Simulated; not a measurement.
# Cu2O (Cuprite) (Pn-3m): notebook

One crystal, Cu2O (Cuprite), is run at these levels: PBEsol, PBE; tasks: band structure.

Program: an electronic-structure code. These are calculated values, not measurements. Logs are shortened: lines on timing, memory, paths and dates and some standing lists are left out, and cuts for length are marked.

**What was measured.**

From “Importance of surface oxygen vacancies for ultrafast hot carrier relaxation and transport in Cu2O”, 2021, arxiv:2103.03167, for a bulk crystal of Cu2O: band gap 2.17 eV (direct).

The runs below are set against these values where they give the same quantity.

## Step 1: The crystal as given

Symmetry: Pn-3m, No. 224, cubic system. The conventional cell has a = 4.260 Å, b = 4.260 Å, c = 4.260 Å, α = 90.00°, β = 90.00°, γ = 90.00°. Cu (site symmetry -3m) is surrounded by 2 O at 1.84 Å. O (site symmetry -43m) is surrounded by 4 Cu at 1.84 Å.

## Step 2: Band structure, PBEsol

input.yaml reads:

```yaml
crystal:
  lattice:
    - [4.26, 0.0, 0.0]
    - [0.0, 4.26, 0.0]
    - [0.0, 0.0, 4.26]
  atoms:
    - { symbol: Cu, position: [0.75, 0.25, 0.75] }
    - { symbol: Cu, position: [0.75, 0.75, 0.25] }
    - { symbol: Cu, position: [0.25, 0.75, 0.75] }
    - { symbol: Cu, position: [0.25, 0.25, 0.25] }
    - { symbol: O, position: [0.5, 0.5, 0.5] }
    - { symbol: O, position: [0.0, 0.0, 0.0] }
hamiltonian:
  xc: pbesol
  pseudopotentials: { kind: paw }
kpoints:
  mp_grid: { grid: [6, 6, 6] }
  band_path:
    path:
      - [[0.0, 0.0, 0.0], [0.0, 0.5, 0.0], [0.5, 0.5, 0.0], [0.0, 0.0, 0.0], [0.5, 0.5, 0.5], [0.0, 0.5, 0.0]]
      - [[0.5, 0.5, 0.0], [0.5, 0.5, 0.5]]
    npoints: 14
scf:
  occupations: { method: fermi_dirac, width: 0.05 }
  n_extra_bands: 15
output:
  forces: true
  stress: true
  eigenvalues: true
  fatbands: true
```

Potentials or basis: built-in PAW.

Launch:

```console
$ dft run input.yaml --threads 2 --pin off --max-ram 5632MiB --backend cpu --events-out ev --progress --plain --runs-dir out
```

Output:

```text
Warning: RAYON_NUM_THREADS=2 ignored (pool sized by the plan → 2); use --threads N
scf.n_extra_bands = 15 over 44 filled bands (N_el = 88.0): the run solves 59 bands
Engine: dft, aarch64-unknown-linux-gnu
Pseudopotentials: kind: paw
Pseudopotential: Cu, paw, valence charge 19, recommended cutoff 420 eV (normal), Cu.paw
Pseudopotential: O, paw, valence charge 6, recommended cutoff 420 eV (normal), O.paw
Functional definition: PBEsol
  exchange = pbesol_x
  correlation = pbesol_c
Crystal: 6 atoms, lattice volume = 77.309 Å³
Basis set: ecut = 420 eV, 1503 PW (Γ), exchange–correlation on 60×60×60 points (8 copies of the dense FFT grid, shifted against one another)
Bands: 59, of which v1, the nominal top of the filled ones, is band 44 counted from 1 (43 counted from 0)
Symmetry: 48 space group operations
Space group: Pn-3m (ITA 224), of the structure as read, at distance tolerance 4.3e-5 Å
k-points: 20 of 216
Non-local potential: Cu, projectors of the file, l = 0: 3, l = 1: 2, l = 2: 3, l = 3: 1
Non-local potential: O, projectors of the file, l = 0: 2, l = 1: 2, l = 2: 1
PAW form: soft (Blöchl's): semilocal exchange-correlation on the pseudo side does not see the compensation charge
PAW frozen core: Cu, regenerated for the run's functional, and the local potential with it (the file was generated under x = pbe(κ = 0.804, μ = 0.2195149727645171), c = pbe(β = 0.06672455060314922))
PAW frozen core: O, regenerated for the run's functional, and the local potential with it (the file was generated under x = pbe(κ = 0.804, μ = 0.2195149727645171), c = pbe(β = 0.06672455060314922))
PAW one-centre angular grid: Cu, 590 points (default); XC on 64 Gauss nodes
PAW one-centre angular grid: O, 110 points (default); XC on 64 Gauss nodes
Initial density: superposition of atomic densities (neutral atoms: chi_scale 0, normalization atom), corrected by the library's trained network
Initial wavefunctions: pseudopotential atomic-orbital guess
Functional: x = pbesol(κ = 0.804, μ = 0.12345679012345678), c = pbesol(β = 0.046)
SCF iter   1: F=—  HF=-27473.971402 eV  |F-HF|=—  |Δ(HF+E_count)|=         —  Δρ=1.99e-2  dr2=2.01e-1  ethr=1.77e-3  ⟨swp⟩=5.4  Hψ=4410  notcnv=0  defer=23
preconditioner: auto → Resta (q_TF=auto, 2.788 Å⁻¹)  ε∞=7.0  [insulator: Δε(μ)=0.493 eV  Ē_g=12.858 eV  σ=0.050 eV  W_gap=0.98  n_scr=26 (ndim 8)  ℏωp=31.6 eV  f_vac=0.023  D(μ)=0.01/eV (n_scr^D=0)  ε∞_Penn≈7.0]
SCF iter   2: F=—  HF=-27473.939411 eV  |F-HF|=—  |Δ(HF+E_count)|=   3.20e-2  Δρ=1.02e-2  dr2=4.16e-2  ethr=2.29e-4  ⟨swp⟩=2.0  Hψ=2020  notcnv=0  defer=162
SCF iter   3: F=—  HF=-27473.924444 eV  |F-HF|=—  |Δ(HF+E_count)|=   1.50e-2  Δρ=3.92e-3  dr2=7.75e-3  ethr=4.73e-5  ⟨swp⟩=2.0  Hψ=1783  notcnv=0  defer=162
SCF iter   4: F=—  HF=-27473.923197 eV  |F-HF|=—  |Δ(HF+E_count)|=   1.25e-3  Δρ=1.28e-3  dr2=1.03e-3  ethr=8.81e-6  ⟨swp⟩=2.1  Hψ=1370  notcnv=0  defer=162
SCF iter   5: F=—  HF=-27473.923044 eV  |F-HF|=—  |Δ(HF+E_count)|=   1.53e-4  Δρ=3.28e-4  dr2=4.69e-5  ethr=1.18e-6  ⟨swp⟩=2.2  Hψ=1354  notcnv=0  defer=162
SCF iter   6: F=—  HF=-27473.922963 eV  |F-HF|=—  |Δ(HF+E_count)|=   8.13e-5  Δρ=6.29e-5  dr2=2.16e-6  ethr=5.32e-8  ⟨swp⟩=2.0  Hψ=1523  notcnv=0  defer=162
SCF iter   7: F=—  HF=-27473.922963 eV  |F-HF|=—  |Δ(HF+E_count)|=   2.40e-8  Δρ=2.71e-5  dr2=4.81e-7  ethr=2.46e-9  ⟨swp⟩=2.9  Hψ=1961  notcnv=0  defer=162
SCF iter   8: F=-27473.922963 eV  HF=-27473.922963 eV  |F-HF|=1.42e-9  |Δ(HF+E_count)|=   2.51e-8  Δρ=3.28e-6  dr2=8.43e-9  ethr=1.14e-10  ⟨swp⟩=8.1  Hψ=5620  notcnv=0
SCF 1 converged in 8 iterations: F = -27473.922963 eV  dr2 = 8.43e-9
NSCF: frozen V_eff on 86 k-points
SCF converged after 8 iterations
Free energy (F): -27473.922963 eV
Harris-Foulkes:  -27473.922963 eV  (|F-HF|=1.42e-9)
Internal energy: -27473.922849 eV  (E = F + TS)
E sigma→0 (E₀):  -27473.922906 eV
Entropy (-TS):   -0.000114 eV (-0.019 meV/atom)
Fermi energy:    11.124934 eV
--- Per-component energies (eV) ---
  E_band       = -1839.511154
  E_kinetic    = 1543.122302
  E_local      = -19733.113383  (includes V_loc(G=0)·N_el)
  E_nonlocal   = 1684.261061
  E_hartree    = 8599.084977
  E_xc         = -493.695147
  E_vxc        = -637.857608  (∫ρ·V_xc dr)
  E_paw        = -6824.224840  (= ΣΔE_a)
  E_vpaw       = -1894.111134  (= ΣTr[D̂ρ^β])
  E_aug_tail   = 0.005945  (compensation charges beyond the density's cutoff)
  E_ewald      = -12250.259150
  E_core_change = 0.895385  (= ΣΔE_core)
  E_smearing   = -0.000114  (= −TS)
  E_closure    = -0.000000  (closes the sum)
  Σ components = -27473.922963   (vs F -27473.922963, Δ=0.00e0)
--- Forces (eV/Å), atoms counted from 1 ---
  atom   1  Cu     0.00000000    -0.00000000     0.00000000
  atom   2  Cu     0.00000000    -0.00000000     0.00000000
  atom   3  Cu     0.00000000    -0.00000000     0.00000000
  atom   4  Cu     0.00000000    -0.00000000     0.00000000
  atom   5  O      0.00000000    -0.00000000    -0.00000000
  atom   6  O     -0.00000000     0.00000000     0.00000000
  max |Σ_I F_I| component: 5.78e-18 eV/Å
--- Stress (GPa, compression-positive) ---
       -3.249368       0.000000       0.000000
        0.000000      -3.249368       0.000000
        0.000000       0.000000      -3.249368
  P = ⅓ Tr σ = -3.2494 GPa (-32.494 kbar)
--- Band table (eV; the first three rows and the last of 20) ---
  k-point 0: bands = ["-100.9252", "-100.9238", "-100.9238", "-100.9238", "-58.6406", "-58.6261", "-58.6261", "-58.6261", "-58.3949", "-58.3949", "-58.3872", "-58.3872", "-58.3872", "-58.3837", "-58.3837", "-58.3837", "-9.3141", "-8.5445", "3.4820", "3.4820", "3.4820", "5.8896", "5.9486", "5.9486", "5.9486", "7.7959", "7.7959", "7.9130", "7.9130", "7.9130", "8.8203", "8.8203", "8.9277", "8.9277", "8.9277", "9.0764", "9.0764", "9.0764", "9.2791", "9.2791", "9.2791", "10.8279", "10.8279", "10.8279", "11.3261", "11.9741", "11.9741", "18.6934", "18.6934", "18.6934", "20.0566", "20.0566", "20.0566", "21.2522", "23.3717", "23.3717", "23.3717", "23.4524", "23.4524"]
  k-point 1: bands = ["-100.9251", "-100.9238", "-100.9237", "-100.9237", "-58.6397", "-58.6271", "-58.6261", "-58.6261", "-58.3944", "-58.3942", "-58.3877", "-58.3870", "-58.3870", "-58.3845", "-58.3839", "-58.3839", "-9.2619", "-8.5951", "3.5521", "3.5855", "3.5855", "5.3416", "5.6862", "5.6862", "6.3577", "7.8449", "7.9132", "7.9565", "8.1102", "8.1102", "8.8066", "8.8400", "8.8674", "8.9652", "8.9652", "8.9793", "9.1316", "9.1316", "9.1419", "9.2546", "9.2546", "9.9458", "10.7586", "10.7586", "11.5668", "12.4173", "12.9152", "18.2152", "18.5621", "18.5621", "18.7359", "19.4638", "19.4638", "22.2704", "23.2564", "23.5383", "24.1440", "24.1440", "25.1226"]
  k-point 2: bands = ["-100.9249", "-100.9241", "-100.9238", "-100.9238", "-58.6370", "-58.6297", "-58.6261", "-58.6261", "-58.3930", "-58.3921", "-58.3891", "-58.3866", "-58.3866", "-58.3865", "-58.3843", "-58.3843", "-9.1198", "-8.7343", "3.7712", "3.8632", "3.8632", "4.7037", "5.1688", "5.1688", "6.8122", "7.8103", "7.9953", "8.2345", "8.4402", "8.4402", "8.6122", "8.6846", "8.7738", "8.8943", "8.9176", "8.9176", "9.0494", "9.0782", "9.1786", "9.1786", "9.4251", "9.4251", "10.5722", "10.5722", "12.2212", "13.5042", "13.5326", "16.7699", "18.3014", "18.3014", "18.4017", "18.6919", "18.6919", "22.0553", "23.5650", "24.5000", "25.1734", "25.1734", "25.2467"]
  k-point 19: bands = ["-100.9242", "-100.9240", "-100.9240", "-100.9240", "-58.6412", "-58.6260", "-58.6260", "-58.6260", "-58.3942", "-58.3942", "-58.3942", "-58.3841", "-58.3841", "-58.3839", "-58.3839", "-58.3839", "-9.1281", "-8.6251", "3.5807", "3.5807", "3.5807", "5.0488", "5.0488", "5.0488", "7.5724", "7.5724", "7.5724", "8.2985", "8.2985", "8.5417", "8.5417", "8.5417", "8.8798", "8.8798", "8.8798", "9.0887", "9.0887", "9.0887", "9.2248", "9.2248", "9.8201", "10.2609", "10.2609", "10.2609", "13.1956", "13.1956", "13.1956", "15.6679", "15.6679", "15.6679", "17.7672", "18.4532", "24.6135", "24.6135", "25.7512", "25.7512", "25.7512", "26.9214", "26.9214"]
```

Run time: 14 s. Hardware: 2 threads of Arm Neoverse V1, shared host; peak memory 0.44 GiB.

What came out:

```
Free energy             : -27473.9230 eV
Pressure                : -3.2 GPa
Band gap on the k mesh  : 0.50 eV, direct
Band gap along the path : 0.50 eV, direct
```

Levels at the corners of the path, in eV from the valence-band top:
| point | band 42 | band 43 | band 44 | band 45 | band 46 | band 47 |
| --- | --- | --- | --- | --- | --- | --- |
| Γ | 0.00 | 0.00 | 0.00 | 0.50 | 1.15 | 1.15 |
| X | -1.19 | -0.40 | -0.40 | 2.22 | 2.22 | 4.16 |
| M | -1.21 | -0.66 | -0.66 | 1.85 | 1.85 | 3.80 |
| Γ | 0.00 | 0.00 | 0.00 | 0.50 | 1.15 | 1.15 |
| R | -0.57 | -0.57 | -0.57 | 2.37 | 2.37 | 2.37 |
| X | -1.19 | -0.40 | -0.40 | 2.22 | 2.22 | 4.16 |
| M | -1.21 | -0.66 | -0.66 | 1.85 | 1.85 | 3.80 |
| R | -0.57 | -0.57 | -0.57 | 2.37 | 2.37 | 2.37 |

Caveat: the pressure holds a Pulay correction of +0.4 GPa for the finite cutoff; the PAW data sets come from PBE, with cores solved anew for the run's functional, which leaves a small shift of forces and pressure.

## Step 3: Band structure, PBE

Changes to input.yaml since step 2:

```diff
@@ -13,3 +13,3 @@
 hamiltonian:
-  xc: pbesol
+  xc: pbe
   pseudopotentials: { kind: paw }
@@ -29,2 +29,6 @@
   eigenvalues: true
-  fatbands: true
+  fatbands: false
+  write_density: true
+  write_potential: true
+  elf: true
+  volumetric_format: npy
```

Potentials or basis: built-in PAW.

Launch:

```console
$ dft run input.yaml --threads 2 --pin off --max-ram 5632MiB --backend cpu --events-out ev --progress --plain --runs-dir out
```

It took 9.8 s on 2 threads of Arm Neoverse V1, shared host; peak memory 0.46 GiB.

Results (log left out):

```yaml
Free_energy: -27632.9699 eV
Pressure: 3.2 GPa
Band_gap_on_the_k_mesh: 0.53 eV, direct
Band_gap_along_the_path: 0.53 eV, direct
```

Levels at the corners of the path, in eV from the valence-band top:
| point | band 40 | band 41 | band 42 | band 43 | band 44 | band 45 | band 46 | band 47 | band 48 | band 49 |
| --- | --- | --- | --- | --- | --- | --- | --- | --- | --- | --- |
| Γ | -1.55 | -1.55 | 0.00 | 0.00 | 0.00 | 0.53 | 1.21 | 1.21 | 7.91 | 7.91 |
| X | -1.67 | -1.20 | -1.20 | -0.39 | -0.39 | 2.25 | 2.25 | 4.21 | 4.21 | 7.39 |
| M | -1.48 | -1.21 | -1.21 | -0.66 | -0.66 | 1.90 | 1.90 | 3.83 | 3.83 | 6.79 |
| Γ | -1.55 | -1.55 | 0.00 | 0.00 | 0.00 | 0.53 | 1.21 | 1.21 | 7.91 | 7.91 |
| R | -1.61 | -0.99 | -0.57 | -0.57 | -0.57 | 2.42 | 2.42 | 2.42 | 4.87 | 4.87 |
| X | -1.67 | -1.20 | -1.20 | -0.39 | -0.39 | 2.25 | 2.25 | 4.21 | 4.21 | 7.39 |
| M | -1.48 | -1.21 | -1.21 | -0.66 | -0.66 | 1.90 | 1.90 | 3.83 | 3.83 | 6.79 |
| R | -1.61 | -0.99 | -0.57 | -0.57 | -0.57 | 2.42 | 2.42 | 2.42 | 4.87 | 4.87 |

Caveat: the pressure holds a Pulay correction of +0.4 GPa for the finite cutoff.

## Step 4: Against experiment

Step 2. Against the measured gap of Cu2O, 2.17 eV (direct; quoted in “Importance of surface oxygen vacancies for ultrafast hot carrier relaxation and transport in Cu2O”, 2021, arxiv:2103.03167), the calculated 0.50 eV is off by -1.67 eV. So large a miss can be the level of theory's own, or it may mean another phase, state or a wrong row. The value is that of PBEsol, without temperature or zero-point motion. Semilocal functionals fall short of measured gaps as a rule.

Step 3. Measured gap of Cu2O: 2.17 eV (direct; quoted in “Importance of surface oxygen vacancies for ultrafast hot carrier relaxation and transport in Cu2O”, 2021, arxiv:2103.03167). This calculation gives 0.53 eV (-1.64 eV). So large a miss can be the level of theory's own, or it may mean another phase, state or a wrong row. The value is that of PBE, without temperature or zero-point motion. Semilocal functionals fall short of measured gaps as a rule.
